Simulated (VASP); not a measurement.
Set up this calculation in VASP 6.6.1, as the native input.

```
Task                   : single point
Functional             : PBE
Potentials or basis    : VASP PAW PBE potentials, release 64 (Pb_d, Au)
Cutoff                 : 520 eV
k mesh                 : 6 × 6 × 6
Occupations            : gaussian, width 0.013 eV
Spin                   : no spin polarisation
Further INCAR settings : ALGO = Normal; EDIFF = 1e-06
```

The structure of PbAu2 lies in POSCAR:

```
PbAu2
1.0
    0.0000000000      3.9635000000      3.9635000000
    3.9635000000      0.0000000000      3.9635000000
    3.9635000000      3.9635000000      0.0000000000
Pb Au
2 4
Direct
    0.7500000000      0.7500000000      0.7500000000
    0.5000000000      0.5000000000      0.5000000000
    0.1250000000      0.6250000000      0.1250000000
    0.1250000000      0.1250000000      0.6250000000
    0.6250000000      0.1250000000      0.1250000000
    0.1250000000      0.1250000000      0.1250000000
```

One way to write it, as run:

INCAR

```
SYSTEM = PbAu2
PREC = Accurate
ENCUT = 520
EDIFF = 1E-6
ISMEAR = 0
SIGMA = 0.013000000000000001
LREAL = .FALSE.
LASPH = .TRUE.
NELM = 100
ALGO = Normal
ISIF = 2
LWAVE = .FALSE.
LCHARG = .TRUE.
GGA = PE
LELF = .TRUE.
LVHAR = .TRUE.
```

KPOINTS

```
regular mesh
0
G
  6 6 6
  0 0 0
```

Potentials or basis: VASP PAW PBE potentials, release 64 (Pb_d, Au).

Launch:

```console
$ cat potpaw_PBE.64/Pb_d/POTCAR potpaw_PBE.64/Au/POTCAR > POTCAR
$ mpirun -np 1 vasp_std > vasp.out
```

It gave:

The pressure is 7.1 GPa and the band gap on the k mesh is none (metal or under the smearing width).

It took 110 s on 1 thread of Intel(R) Xeon(R) Platinum 8488C (Sapphire Rapids) (shared host), peak memory 0.28 GiB.
